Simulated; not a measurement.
CaAs2Pd2:

```
Pd As Ca
1.0
    -2.15490    2.15490    5.11336
     2.15490   -2.15490    5.11336
     2.15490    2.15490   -5.11336
Pd As Ca
2 2 1
Direct
  0.25000 0.75000 0.50000
  0.75000 0.25000 0.50000
  0.62025 0.62025 0.00000
  0.37975 0.37975 0.00000
  0.00000 0.00000 0.00000
```

The cell is a database's computed one.

Base run:

- Program: an electronic-structure code
- Functional: PBE
- Potentials or basis: built-in PAW
- Cutoff: 420 eV (not typed: the program's choice for these potentials)
- k mesh: 7 × 7 × 7
- Occupations: fermi-dirac, width 0.05 eV
- Spin: spin-orbit coupling, no magnetisation

Its results: band gap on the k mesh none (metal or under the smearing width); pressure 2.1 GPa; largest force 0.014 eV/Å.

Q: The run is repeated on the same cell with these changes: functional from PBE to LDA. What comes out?

A: Band gap on the k mesh none (metal or under the smearing width); pressure -5.7 GPa; largest force 0.390 eV/Å.

LDA binds more tightly than PBE, so the same cell stands under less pressure.

Caveats: the PAW data sets come from PBE, with cores solved anew for the run's functional, which leaves a small shift of forces and pressure (some runs).

Wall time of the runs with 5 atoms in the input: LDA band structure with spin-orbit coupling, 81 s on 2 threads of AMD EPYC 9R45 (Zen 5); PBE band structure with spin-orbit coupling, 2.2 min on 2 threads of Intel Xeon Platinum 8488C (Sapphire Rapids). The times give a sense of scale, and aren't a controlled comparison. The hosts were shared, and the program was a development build.
